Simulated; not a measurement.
NMR crystallography of Cu2O with sulfur replacing O: given against relaxed positions

Start: a supercell of Cu2O (cuprite type, Pn-3m) built from a COD entry (the entry's cell lengths or inner coordinates differ somewhat from later room-temperature determinations), with all atoms left at the host's positions.

```cif
data_Cu32SO15
_symmetry_space_group_name_H-M 'P-43m'
_symmetry_Int_Tables_number 215
_cell_length_a 8.5200
_cell_length_b 8.5200
_cell_length_c 8.5200
_cell_angle_alpha 90.000
_cell_angle_beta 90.000
_cell_angle_gamma 90.000
loop_
_atom_site_label
_atom_site_type_symbol
_atom_site_symmetry_multiplicity
_atom_site_Wyckoff_symbol
_atom_site_fract_x
_atom_site_fract_y
_atom_site_fract_z
Cu1 Cu 4 e 0.1250 0.1250 0.1250
Cu2 Cu 12 i 0.1250 0.1250 0.6250
Cu4 Cu 12 i 0.1250 0.6250 0.6250
Cu8 Cu 4 e 0.6250 0.6250 0.6250
S S 1 a 0.0000 0.0000 0.0000
O34 O 3 d 0.0000 0.0000 0.5000
O36 O 3 c 0.0000 0.5000 0.5000
O40 O 1 b 0.5000 0.5000 0.5000
O41 O 4 e 0.2500 0.2500 0.2500
O42 O 4 e 0.2500 0.2500 0.7500
```

One atom of each set is listed.

All values are calculated (DFT, PBE, plane waves and PAW, scalar-relativistic, 420 eV cutoff, Γ-centred 2×2×2 k-points, Fermi–Dirac smearing 0.01 eV), not measured.

The largest force at the start is 5.6 eV/Å. Relaxing the ions at fixed cell moves them by 0.228 Å at most (atom 1, Cu) and 0.097 Å rms.

| site | moved (Å) | first shell before | first shell after | V_zz before (10²¹ V/m²) | η before |
| --- | --- | --- | --- | --- | --- |
| Cu1 | 0.228 | 1 S at 1.84 Å, 1 O at 1.84 Å, angle 180° | 1 O at 1.83 Å, 1 S at 2.07 Å, angle 180° | -10.44 | 0.00 |
| Cu2 | 0.006 | 2 O at 1.84 Å, angle 180° | 2 O at 1.84 Å, angle 179° | -5.84 | 0.14 |
| Cu4 | 0.072 | 2 O at 1.84 Å, angle 180° | 2 O at 1.81 Å, angle 178° | -5.45 | 0.01 |
| Cu8 | 0.004 | 2 O at 1.84 Å, angle 180° | 2 O at 1.85 Å, angle 180° | -5.47 | 0.00 |
| S | 0.000 | 4 Cu at 1.84 Å | 4 Cu at 2.07 Å | 0.00 | – |
| O34 | 0.000 | 4 Cu at 1.84 Å | 4 Cu at 1.84 Å | -0.35 | 0.00 |
| O36 | 0.000 | 4 Cu at 1.84 Å | 4 Cu at 1.81 Å | -0.060 | 0.00 |
| O41 | 0.210 | 4 Cu at 1.84 Å | 4 Cu at 1.81–1.83 Å | -1.01 | 0.00 |
| O42 | 0.007 | 4 Cu at 1.84 Å | 4 Cu at 1.84–1.85 Å | -0.32 | 0.00 |

Problem. How do the gradients change?

Solution. 

| site | V_zz after | η after | change of V_zz |
| --- | --- | --- | --- |
| Cu1 | -7.71 | 0.00 | +2.73 |
| Cu2 | -5.76 | 0.12 | +0.08 |
| Cu4 | -6.22 | 0.05 | -0.77 |
| Cu8 | -5.62 | 0.00 | -0.15 |
| S | 0.00 | – | 0.00 |
| O34 | -0.34 | 0.00 | +0.01 |
| O36 | 0.57 | 0.00 | +0.63 |
| O41 | -1.45 | 0.00 | -0.44 |
| O42 | -0.28 | 0.00 | +0.04 |

The largest change of V_zz is on Cu1, from -10.44 to -7.71. In per cent, |V_zz| changes by -26 to +14 on Cu, +44 on O (all sites that start above 0.5). V_zz changes sign on O36 (same axis). Other sites without a gradient aren't listed. The host's own positions weren't relaxed first, so part of the change far from the defect can be the host's relaxation.

The defect repeats with the cell of 48 atoms, so it feels its images: sites between two images don't show the values beside a lone defect, and zeros or small values of η there can come from the images' arrangement. Cu carries a gradient in the pure host already, so the values there aren't the defect's effect alone. Semilocal functionals underestimate gradients at Cu(I) with two or three neighbours, in Cu₂O by a fifth to nearly a half.
Before: With a gap of 0.6 eV on this mesh, small gradients can still move by 0.1 × 10²¹ V/m² or more as the k-mesh gets denser. The cell keeps the host's lattice, where the PBE pressure is 8 GPa. The neighbours have not yet relaxed around the defect (largest force 5.6 eV/Å), so the values at and beside it are those of a strained start, not of the defect in a real crystal.
After: The relaxation keeps the site symmetry -43m of the start, so the impurity can't leave its site; a start off the site could end lower. With a gap of 0.7 eV on this mesh, small gradients can still move by 0.1 × 10²¹ V/m² or more as the k-mesh gets denser. The cell keeps the host's lattice, where the PBE pressure is 7 GPa.

Cost: of two timed runs behind this (inputs of 48 atoms), the shorter needed 41 s of wall time and the longer 3.1 min, on 4 threads of Arm Neoverse V2. Launch command: `dft run input.yaml --threads 4 --pin off --max-ram 8192MiB --backend cpu --events-out ev --progress --plain --runs-dir out`. The machines were shared, and the program was a development build.
